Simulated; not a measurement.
## Convergence of HfRu

```xyz
2
Lattice="3.2250 0.0000 0.0000 0.0000 3.2250 0.0000 0.0000 0.0000 3.2250" Properties=species:S:1:pos:R:3 pbc="T T T"
Hf    0.0000    0.0000    0.0000
Ru    1.6125    1.6125    1.6125
```

Atom numbers follow the list: Hf1, Ru2.

The cell is COD entry 1523508, as deposited and not checked against the literature; nothing was relaxed.

No spin–orbit coupling, which matters for the heavy atoms here.

These are results of DFT, PBE, all-electron LAPW, scalar-relativistic, not measurements.

Numerical set-up: a Γ-centred 11×11×11 k mesh, Fermi–Dirac smearing of 0.08 eV, basis error target 0.5 meV/atom, no spin polarisation. One setting is then changed at a time.

```json
{"k mesh": "11×11×11 (base)", "free energy less the base's (meV/atom)": "0.0", "P (GPa)": "4.42", "cutoff chosen (eV)": "287"}
{"k mesh": "3×3×3", "free energy less the base's (meV/atom)": "?", "P (GPa)": "5.23", "cutoff chosen (eV)": "287"}
{"k mesh": "6×6×6", "free energy less the base's (meV/atom)": "24.5", "P (GPa)": "?", "cutoff chosen (eV)": "287"}
{"k mesh": "8×8×8", "free energy less the base's (meV/atom)": "5.9", "P (GPa)": "4.29", "cutoff chosen (eV)": "287"}
{"k mesh": "15×15×15", "free energy less the base's (meV/atom)": "-0.5", "P (GPa)": "4.35", "cutoff chosen (eV)": "287"}
```

(1) Fill in "P (GPa)" for the row "6×6×6".

(2) What belongs in the row "3×3×3", column "free energy less the base's (meV/atom)"?

## Answers

(1) 4.81.

(2) -102.

Cost: 5 timed runs behind this (inputs of 2 atoms) took 5.3 to 80 s of wall time each (median 25 s), on one thread of Arm Neoverse V1 (where recorded). Launch command of the longest: `dft run input.yaml --threads 1 --pin off --max-ram 2048MiB --backend cpu --events-out ev --progress --plain --runs-dir out`. Some hosts were shared, and the program was a development build.
